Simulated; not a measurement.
# HfSeS: reference runs

Aim: a first look at HfSeS with PBE, on the cell as given.

Program: an electronic-structure code. These are calculated values, not measurements. Logs are shortened: lines on timing, memory, paths and dates and some standing lists are left out, and cuts for length are marked.

## Step 1: The undisturbed slab

The cell holds a slab with vacuum, 6 atoms: a = 3.702 Å, b = 3.702 Å, c = 24.256 Å, α = 90.00°, β = 90.00°, γ = 120.00°.

## Step 2: Single point, PBE (the (0 0 1) slab of HfSeS, cut from the database cell, not relaxed)

input.yaml reads:

```yaml
crystal:
  lattice:
    - [3.7020407656, 0.0, 0.0]
    - [-1.8510203828, 3.2060613488, 0.0]
    - [0.0, 0.0, 24.2556596153]
  atoms:
    - { symbol: S, position: [0.33333333, 0.66666666, 0.3092061861] }
    - { symbol: Hf, position: [0.66666667, 0.33333334, 0.3658648597] }
    - { symbol: Se, position: [0.0, 0.0, 0.4317548354] }
    - { symbol: S, position: [0.33333333, 0.66666666, 0.5682451646] }
    - { symbol: Hf, position: [0.66666667, 0.33333334, 0.6249038382] }
    - { symbol: Se, position: [0.0, 0.0, 0.6907938139] }
kpoints:
  mp_grid: { grid: [8, 8, 1] }
scf:
  occupations: { method: fermi_dirac, width: 0.05 }
hamiltonian:
  xc: pbe
  pseudopotentials: { kind: all_electron, lapw: { basis_error: 0.001 } }
output:
  forces: true
  stress: true
  eigenvalues: true
  populations: true
```

Potentials or basis: all-electron LAPW, scalar-relativistic.

On the command line:

```bash
dft run input.yaml --threads 8 --pin off --max-ram 28672MiB --backend cpu --events-out ev --progress --plain --runs-dir out
```

Log:

```text
Warning: RAYON_NUM_THREADS=8 ignored (pool sized by the plan → 8); use --threads N
S: projections on atomic orbitals take those of the free atom 1s2 2s2 2p6 3s2 3p4, of charge +0.00 (hamiltonian.pseudopotentials.projection_atoms)
Hf: projections on atomic orbitals take those of the free atom 1s2 2s2 2p6 3s2 3p6 3d10 4s2 4p6 4d10 4f14 5s2 5p6 5d2 6s2, of charge +0.00 (hamiltonian.pseudopotentials.projection_atoms)
Se: projections on atomic orbitals take those of the free atom 1s2 2s2 2p6 3s2 3p6 3d10 4s2 4p4, of charge +0.00 (hamiltonian.pseudopotentials.projection_atoms)
LAPW: plane waves up to 8.544 Å⁻¹, error target 1.0e-3 eV per atom; small_component_spin mean_spin; S in spheres of 1.129 Å, 14 of its electrons in bands, Dirac shells []; Se in spheres of 1.256 Å, 24 of its electrons in bands, Dirac shells []; Hf in spheres of 1.412 Å, 42 of its electrons in bands, Dirac shells [] (how accurate: hamiltonian.pseudopotentials.lapw.basis_error, Limitations)
Engine: dft, x86_64-unknown-linux-gnu
Pseudopotentials: kind: all_electron
Pseudopotential: S, LAPW, valence charge 14, lapw/all_electron/scalar/gaussian/S, Koelling and Harmon's equation, gaussian nucleus
Pseudopotential: Hf, LAPW, valence charge 42, lapw/all_electron/scalar/gaussian/Hf, Koelling and Harmon's equation, gaussian nucleus
Pseudopotential: Se, LAPW, valence charge 24, lapw/all_electron/scalar/gaussian/Se, Koelling and Harmon's equation, gaussian nucleus
Functional definition: PBE
  parameter kappa = 0.804
  parameter beta = 0.06672455060314922
  exchange = pbe_x(kappa = kappa, mu = beta*pi^2/3)
  correlation = pbe_c(beta = beta)
Crystal: 6 atoms, lattice volume = 287.890 Å³
Basis set: ecut = 278.10983407917894 eV, 2957 PW (Γ), exchange–correlation at level 2
Bands: 96, of which v1, the nominal top of the filled ones, is band 80 counted from 1 (79 counted from 0)
Symmetry: 6 space group operations
Space group: P3m1 (ITA 156), of the structure as read, at distance tolerance 6.6e-5 Å
k-points: 10 of 64 (time reversal used)
Non-local potential: S, projectors of the file, none
Non-local potential: Hf, projectors of the file, none
Non-local potential: Se, projectors of the file, none
Initial density: superposition of atomic densities (neutral atoms: chi_scale 0, normalization atom)
Initial wavefunctions: plane waves of lowest kinetic energy (no species holds an atomic orbital)
Functional: x = pbe(κ = 0.804, μ = 0.2195149727645171), c = pbe(β = 0.06672455060314922)
iter 1 solved again at ethr=2.57e-3 eV; its pass at ethr=1.00e-1 eV (dr2=4.11e0 eV) is discarded
SCF iter   1: F=—  HF=-974487.323985 eV  |F-HF|=—  |Δ(HF+E_count)|=         —  Δρ=3.02e-2  dr2=4.11e0  ethr=2.57e-3  ⟨swp⟩=2.0  Hψ=6148  notcnv=0
preconditioner: auto → Resta (q_TF=auto, 2.474 Å⁻¹)  ε∞=2.7  [insulator: Δε(μ)=1.613 eV  Ē_g=13.078 eV  σ=0.050 eV  W_gap=1.00  n_scr=84 (ndim 8)  ℏωp=17.0 eV  f_vac=0.532  D(μ)=0.00/eV (n_scr^D=0)  ε∞_Penn≈2.7  vacuum switching on, ρ_ref=1.2e-2 e/Å³]
SCF iter   2: F=—  HF=-974485.997901 eV  |F-HF|=—  |Δ(HF+E_count)|=    1.33e0  Δρ=1.08e-2  dr2=6.36e-1  ethr=2.57e-3  ⟨swp⟩=2.8  Hψ=2970  notcnv=0
SCF iter   3: F=—  HF=-974485.902300 eV  |F-HF|=—  |Δ(HF+E_count)|=   9.56e-2  Δρ=7.26e-3  dr2=2.16e-1  ethr=3.98e-4  ⟨swp⟩=3.0  Hψ=3035  notcnv=0
iter 4 solved again at ethr=1.26e-5 eV; its pass at ethr=1.35e-4 eV (dr2=2.02e-2 eV) is discarded
SCF iter   4: F=—  HF=-974485.872642 eV  |F-HF|=—  |Δ(HF+E_count)|=         —  Δρ=2.36e-3  dr2=2.02e-2  ethr=1.26e-5  ⟨swp⟩=2.0  Hψ=4954  notcnv=0
the basis was enlarged: its passes take 584.8 KiB over the memory plan, 8 of 8 planned eigensolver slots
SCF iter   5: F=—  HF=-974485.871808 eV  |F-HF|=—  |Δ(HF+E_count)|=   8.33e-4  Δρ=7.58e-4  dr2=3.23e-3  ethr=1.26e-5  ⟨swp⟩=2.8  Hψ=2952  notcnv=0
SCF iter   6: F=—  HF=-974485.872653 eV  |F-HF|=—  |Δ(HF+E_count)|=   8.45e-4  Δρ=2.46e-4  dr2=5.45e-4  ethr=2.02e-6  ⟨swp⟩=3.0  Hψ=2920  notcnv=0
SCF iter   7: F=—  HF=-974485.872761 eV  |F-HF|=—  |Δ(HF+E_count)|=   1.08e-4  Δρ=1.36e-4  dr2=1.27e-4  ethr=3.41e-7  ⟨swp⟩=2.9  Hψ=2906  notcnv=0
SCF iter   8: F=—  HF=-974485.872799 eV  |F-HF|=—  |Δ(HF+E_count)|=   3.79e-5  Δρ=5.01e-5  dr2=8.42e-6  ethr=7.94e-8  ⟨swp⟩=3.0  Hψ=2893  notcnv=0
SCF iter   9: F=—  HF=-974485.872809 eV  |F-HF|=—  |Δ(HF+E_count)|=   9.88e-6  Δρ=1.67e-5  dr2=1.22e-6  ethr=5.26e-9  ⟨swp⟩=3.0  Hψ=2944  notcnv=0
SCF iter  10: F=—  HF=-974485.872810 eV  |F-HF|=—  |Δ(HF+E_count)|=   1.39e-6  Δρ=6.55e-6  dr2=5.24e-7  ethr=7.61e-10  ⟨swp⟩=3.0  Hψ=2961  notcnv=0
SCF iter  11: F=—  HF=-974485.872811 eV  |F-HF|=—  |Δ(HF+E_count)|=   1.12e-7  Δρ=3.44e-6  dr2=1.34e-7  ethr=3.27e-10  ⟨swp⟩=3.0  Hψ=2915  notcnv=0
SCF iter  12: F=-974485.872811 eV  HF=-974485.872811 eV  |F-HF|=5.01e-9  |Δ(HF+E_count)|=   3.48e-8  Δρ=1.18e-6  dr2=1.37e-8  ethr=8.41e-11  ⟨swp⟩=3.0  Hψ=2921  notcnv=0
SCF 1 converged in 12 iterations: F = -974485.872811 eV  dr2 = 1.37e-8
SCF converged after 12 iterations
Free energy (F): -974485.872811 eV
Harris-Foulkes:  -974485.872811 eV  (|F-HF|=5.01e-9)
Internal energy: -974485.872783 eV  (E = F + TS)
E sigma→0 (E₀):  -974485.872797 eV
Entropy (-TS):   -0.000028 eV (-0.005 meV/atom)
Fermi energy:    2.647107 eV
--- Per-component energies (eV) ---
  E_band       = -15420.211681
  E_kinetic    = 1070175.822746
  E_xc         = -23019.413154
  E_electrostatic = -2021642.282375  (all electrons and nuclei)
  E_smearing   = -0.000028  (= −TS)
  E_closure    = 0.000000  (closes the sum)
  E_atoms      = -974447.350957  (free atoms, spherical and without spin; not in F)
  Σ components = -974485.872811   (vs F -974485.872811, Δ=0.00e0)
  Basis errors (estimates in eV, not in F): energy 3.7e-4 per atom: plane waves 3.1e-4 (1.8e-4 summed), levels above the bands 1.2e-57, relativity 8.0e-8, radial functions 5.0e-5, core shells 4.0e-8; eigenvalues (radial functions only) 1.8e-6; not estimated: angular momenta, meshes, grids; target (lapw.basis_error) 1.0e-3; muffin-tin radii S 1.129 Å, Se 1.256 Å, Hf 1.412 Å
--- Forces (eV/Å), atoms counted from 1 ---
  atom   1  S     -0.00000000    -0.00000000    -0.25447024
  atom   2  Hf     0.00000000     0.00000000    -0.11269947
  atom   3  Se     0.00000000     0.00000000     0.31262935
  atom   4  S     -0.00000000    -0.00000000    -0.21723578
  atom   5  Hf     0.00000000     0.00000000    -0.08902078
  atom   6  Se     0.00000000     0.00000000     0.36080480
  max |Σ_I F_I| component: 7.89e-6 eV/Å
--- Stress (GPa, compression-positive) ---
        0.782423       0.000000       0.000000
        0.000000       0.782423       0.000000
        0.000000       0.000000       1.152202
  P = ⅓ Tr σ = 0.9057 GPa (9.057 kbar)
--- Band table (eV; the first three rows and the last of 10) ---
  k-point 0: bands = ["-371.6775", "-371.6775", "-371.6768", "-371.6692", "-371.6692", "-371.6685", "-204.6615", "-204.6383", "-202.6181", "-202.6019", "-199.5587", "-199.5585", "-199.5585", "-199.5503", "-199.5502", "-199.5502", "-199.5316", "-199.5316", "-199.5234", "-199.5234", "-147.3870", "-147.3867", "-147.3867", "-147.3710", "-147.3710", "-147.3693", "-144.1310", "-144.1310", "-144.1247", "-144.1084", "-144.1084", "-144.1003", "-60.1098", "-60.1013", "-44.3543", "-44.3543", "-44.3471", "-44.3471", "-44.3435", "-44.3316", "-44.3316", "-44.3238", "-44.3238", "-44.3193", "-28.7802", "-28.7717", "-28.6895", "-28.6895", "-28.6815", "-28.6815", "-11.0502", "-10.9774", "-10.2648", "-10.2384", "-10.0829", "-10.0745", "-10.0608", "-10.0608", "-10.0558", "-10.0558", "-10.0525", "-10.0525", "-10.0474", "-10.0474", "-10.0467", "-10.0384", "-9.5797", "-9.4869", "-2.3674", "-1.9536", "-0.6818", "-0.6818", "-0.6710", "-0.6710", "0.7586", "1.5074", "2.2008", "2.2008", "2.2442", "2.2442", "3.8597", "3.8597", "3.8725", "3.8725", "4.5030", "4.6371", "6.8811", "7.2895", "7.4857", "7.4857", "7.6281", "7.6281", "7.7110", "7.8676", "8.0577", "8.8121"]
  k-point 1: bands = ["-371.6775", "-371.6775", "-371.6768", "-371.6692", "-371.6692", "-371.6685", "-204.6615", "-204.6383", "-202.6181", "-202.6019", "-199.5587", "-199.5585", "-199.5585", "-199.5503", "-199.5502", "-199.5502", "-199.5316", "-199.5316", "-199.5234", "-199.5234", "-147.3870", "-147.3867", "-147.3867", "-147.3710", "-147.3710", "-147.3693", "-144.1310", "-144.1310", "-144.1247", "-144.1084", "-144.1084", "-144.1003", "-60.1091", "-60.1006", "-44.3543", "-44.3542", "-44.3472", "-44.3471", "-44.3434", "-44.3315", "-44.3315", "-44.3238", "-44.3238", "-44.3192", "-28.7755", "-28.7669", "-28.7130", "-28.7051", "-28.6948", "-28.6868", "-10.8946", "-10.8242", "-10.2446", "-10.2212", "-10.0816", "-10.0732", "-10.0593", "-10.0583", "-10.0560", "-10.0510", "-10.0502", "-10.0498", "-10.0494", "-10.0476", "-10.0417", "-10.0412", "-9.5920", "-9.5069", "-2.1772", "-1.7917", "-1.0641", "-0.9573", "-0.6086", "-0.5928", "0.9949", "1.1065", "1.2831", "1.7202", "1.7680", "1.8220", "3.8413", "3.8550", "4.3835", "4.3925", "4.8497", "5.0828", "6.7599", "6.8000", "7.3775", "7.4908", "7.5400", "7.7916", "8.2960", "8.7549", "8.9527", "9.2775"]
  k-point 2: bands = ["-371.6775", "-371.6775", "-371.6768", "-371.6692", "-371.6692", "-371.6685", "-204.6615", "-204.6383", "-202.6181", "-202.6019", "-199.5587", "-199.5585", "-199.5585", "-199.5503", "-199.5502", "-199.5502", "-199.5316", "-199.5316", "-199.5234", "-199.5234", "-147.3870", "-147.3867", "-147.3867", "-147.3710", "-147.3710", "-147.3693", "-144.1310", "-144.1310", "-144.1247", "-144.1084", "-144.1084", "-144.1003", "-60.1074", "-60.0989", "-44.3542", "-44.3540", "-44.3472", "-44.3470", "-44.3432", "-44.3315", "-44.3312", "-44.3239", "-44.3237", "-44.3190", "-28.7707", "-28.7626", "-28.7626", "-28.7541", "-28.7074", "-28.6995", "-10.5236", "-10.4697", "-10.1897", "-10.1738", "-10.0785", "-10.0701", "-10.0615", "-10.0590", "-10.0552", "-10.0541", "-10.0531", "-10.0506", "-10.0469", "-10.0458", "-9.9982", "-9.9853", "-9.6166", "-9.5509", "-1.8697", "-1.6620", "-1.3892", "-1.2251", "-0.4873", "-0.4611", "-0.3959", "-0.2245", "1.2467", "1.3055", "1.3146", "1.5804", "3.4651", "3.5132", "5.1005", "5.1274", "5.3149", "5.5390", "6.7050", "7.0289", "7.4192", "7.5874", "8.4591", "8.5974", "9.0587", "9.2542", "9.4792", "9.5888"]
  k-point 9: bands = ["-371.6775", "-371.6775", "-371.6768", "-371.6692", "-371.6692", "-371.6685", "-204.6615", "-204.6383", "-202.6181", "-202.6019", "-199.5587", "-199.5585", "-199.5585", "-199.5503", "-199.5502", "-199.5502", "-199.5316", "-199.5316", "-199.5234", "-199.5234", "-147.3870", "-147.3867", "-147.3867", "-147.3710", "-147.3710", "-147.3693", "-144.1310", "-144.1310", "-144.1247", "-144.1084", "-144.1084", "-144.1003", "-60.1045", "-60.0961", "-44.3540", "-44.3538", "-44.3472", "-44.3470", "-44.3429", "-44.3312", "-44.3310", "-44.3239", "-44.3237", "-44.3187", "-28.8183", "-28.8103", "-28.7750", "-28.7670", "-28.7444", "-28.7358", "-10.1765", "-10.1732", "-10.1163", "-10.1066", "-10.0732", "-10.0681", "-10.0648", "-10.0641", "-10.0609", "-10.0598", "-10.0557", "-10.0525", "-10.0481", "-10.0398", "-9.6549", "-9.6444", "-9.4444", "-9.4249", "-2.1640", "-2.1490", "-1.4979", "-1.4483", "-1.0852", "-1.0334", "-0.1078", "-0.0797", "-0.0050", "0.1146", "0.4060", "0.4537", "4.3546", "4.4103", "5.2351", "5.2761", "5.5393", "5.6601", "7.2280", "7.3587", "7.8650", "8.2278", "9.1548", "9.4796", "9.7605", "10.3676", "10.7407", "10.8294"]
--- Löwdin populations: 6 sites ---
  site symbol       q [e]
     0      S     16.3340
     1     Hf     71.2617
     2     Se     34.2639
     3      S     16.3369
     4     Hf     71.2631
     5     Se     34.2599
  spilling = 0.001150 (of n_electrons = 244.000000)
```

Wall time 49 s (8 threads of Intel Xeon at 2.50GHz (Skylake/Cascade Lake), shared host); peak memory 1.4 GiB.

Results:

- Free energy: -974485.8728 eV
- Largest force: 0.361 eV/Å
- Band gap on the k mesh: 0.83 eV, indirect (least direct gap 1.62 eV)
- Loewdin charges: S -0.33, -0.34; Hf +0.74; Se -0.26 e
- Work function: 5.40 eV

Forces on the atoms (eV/Å):
```
S    0.000  0.000 -0.254
Hf   0.000  0.000 -0.113
Se   0.000  0.000  0.313
S    0.000  0.000 -0.217
Hf   0.000  0.000 -0.089
Se   0.000  0.000  0.361
```

Stress tensor (GPa, compression positive):
```
0.78 0.00 0.00
0.00 0.78 0.00
0.00 0.00 1.15
```

Levels at points of the mesh, in eV from the valence-band top:
```tsv
k point	band 76	band 77	band 78	band 79	band 80	band 81	band 82	band 83	band 84	band 85
(0.00, 0.00, 0.00)	-0.74	-0.04	-0.04	0.00	0.00	1.62	1.62	1.63	1.63	2.26
(0.00, -0.50, 0.00)	-2.56	-1.75	-1.37	-1.20	-1.13	0.83	0.90	3.52	3.52	3.55
```

Caveat: spin-orbit coupling is left out, which moves the levels of the heavy elements.
